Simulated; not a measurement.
# HfPbS3: a single-point run

Wanted: field gradients for HfPbS3.

Program: an electronic-structure code. Level of theory: DFT, PBE, plane-wave PAW, default files, scalar-relativistic. These are calculated values, not measurements.

## (1) The system as given

Symmetry: Pnma, No. 62, orthorhombic system. Conventional cell: a = 8.988 Å, b = 3.739 Å, c = 13.924 Å, α = 90.00°, β = 90.00°, γ = 90.00°. Hf (site symmetry m) has 6 S at 2.49 to 2.58 Å as nearest neighbours. Pb (site symmetry m) has 4 S at 2.73 to 3.07 Å as nearest neighbours. S (site symmetry m) is surrounded by 1 Hf at 2.49 Å and 2 Pb at 2.73 Å. Around S (site symmetry m) lie 3 Hf at 2.57 to 2.58 Å and 1 Pb at 3.07 Å. S (site symmetry m) is surrounded by 2 Hf at 2.53 Å and 1 Pb at 2.91 Å.

Structure file:

```xyz
20
Lattice="8.9880 0.0000 0.0000 0.0000 3.7390 0.0000 0.0000 0.0000 13.9240" Properties=species:S:1:pos:R:3 pbc="T T T"
Hf    1.4930    0.9347    0.7041
Hf    3.0010    2.8042    7.6661
Hf    5.9870    0.9347    6.2579
Hf    7.4950    2.8042   13.2199
Pb    4.6302    0.9347   11.4997
Pb    8.8518    2.8042    4.5377
Pb    0.1362    0.9347    9.3863
Pb    4.3578    2.8042    2.4243
S     2.4546    0.9347    2.9992
S     2.0394    2.8042    9.9612
S     6.9486    0.9347    3.9628
S     6.5334    2.8042   10.9248
S     0.1168    0.9347   12.4592
S     4.3772    2.8042    5.4972
S     4.6108    0.9347    8.4268
S     8.8712    2.8042    1.4648
S     1.5127    0.9347    6.8255
S     2.9813    2.8042   13.7875
S     6.0067    0.9347    0.1365
S     7.4753    2.8042    7.0985
```

## (2) The calculation

input.yaml

```yaml
crystal:
  lattice:
    - [8.988, 0.0, 0.0]
    - [0.0, 3.739, 0.0]
    - [0.0, 0.0, 13.924]
  atoms:
    - { symbol: Hf, position: [0.16611, 0.25, 0.05057] }
    - { symbol: Hf, position: [0.33389, 0.75, 0.55057] }
    - { symbol: Hf, position: [0.66611, 0.25, 0.44943] }
    - { symbol: Hf, position: [0.83389, 0.75, 0.94943] }
    - { symbol: Pb, position: [0.51515, 0.25, 0.82589] }
    - { symbol: Pb, position: [0.98485, 0.75, 0.32589] }
    - { symbol: Pb, position: [0.01515, 0.25, 0.67411] }
    - { symbol: Pb, position: [0.48485, 0.75, 0.17411] }
    - { symbol: S, position: [0.2731, 0.25, 0.2154] }
    - { symbol: S, position: [0.2269, 0.75, 0.7154] }
    - { symbol: S, position: [0.7731, 0.25, 0.2846] }
    - { symbol: S, position: [0.7269, 0.75, 0.7846] }
    - { symbol: S, position: [0.013, 0.25, 0.8948] }
    - { symbol: S, position: [0.487, 0.75, 0.3948] }
    - { symbol: S, position: [0.513, 0.25, 0.6052] }
    - { symbol: S, position: [0.987, 0.75, 0.1052] }
    - { symbol: S, position: [0.1683, 0.25, 0.4902] }
    - { symbol: S, position: [0.3317, 0.75, 0.9902] }
    - { symbol: S, position: [0.6683, 0.25, 0.0098] }
    - { symbol: S, position: [0.8317, 0.75, 0.5098] }
kpoints:
  mp_grid: { grid: [3, 8, 2] }
scf:
  occupations: { method: fixed }
  max_iter: 50
hamiltonian:
  xc: pbe
  pseudopotentials: { kind: paw }
output:
  forces: true
  stress: true
  populations: true
  efg:
    quadrupole_moments_barn: { Hf: 3.365, S: -0.0694 }
    contact_densities: true
```

Launch:

```
$ dft run input.yaml --threads 1 --pin off --max-ram 3072MiB --backend cpu --events-out ev --progress --plain --runs-dir out
```

Q: Will this input give a usable result? If not, why, and what should change?

The program finished normally, with warnings (gradients without spin orbit). Convergence says nothing about whether the input makes sense.

Fixed occupations are right only where a gap separates filled from empty bands at every k-point. This system has one (1.30 eV on the mesh), so they are sound here.

The occupations need no remedy; a run with other occupations serves as a check.

Run times: of two timed runs behind this (inputs of 20 atoms), the shorter needed 2.4 min of wall time and the longer 2.5 min, on one thread of Intel Xeon Platinum 8259CL (Skylake/Cascade Lake). The hosts were shared with other jobs. The program was a development build.
